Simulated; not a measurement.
# BaC$_{2}$ (R-3m), two-dimensional strain map

Theory: DFT PBE, scalar-relativistic, plane waves, PAW. Cutoff 420 eV, Γ-centred 9×9×9 k-points, Gaussian smearing of 0.05 eV. No spin polarisation. Energies are free energies at this smearing, counted from the undisturbed cell; pressure is positive in compression.

Reference structure (as given, not relaxed at this level; it stands at -0.7 GPa, and it needn't be the usual structure):

```
Ba C
1.0
     2.61882    1.51197    2.48595
    -2.61882    1.51197    2.48595
     0.00000   -3.02395    2.48595
Ba C
1 2
Cartesian
  0.0000 0.0000 0.0000
  0.0000 0.0000 4.3624
  0.0000 0.0000 3.0955
```

The cell is strained by p along both x and y and by q along z, fractional coordinates fixed. Points are written (p, q).

Energy above the undisturbed cell in meV/atom (a dash: not computed):

```csv
p \ q,-0.030,-0.015,0.000,0.015,0.030
-0.030,?,?,7.1,11.0,24.3
-0.015,23.6,–,0.5,–,–
0.000,20.4,–,0.0,–,22.7
0.030,?,–,13.6,–,41.4
```

(1) Fill in the withheld energies.

Results:

(1) (-0.030, -0.030): 32.9; (-0.030, -0.015): 13.8; (0.030, -0.030): 28.8.

Cost: 13 of the runs behind this (PBE single point; inputs of 3 atoms) took 2 to 2.9 s of wall time each (median 2.1 s), on one thread (processor not recorded). The program was a development build.
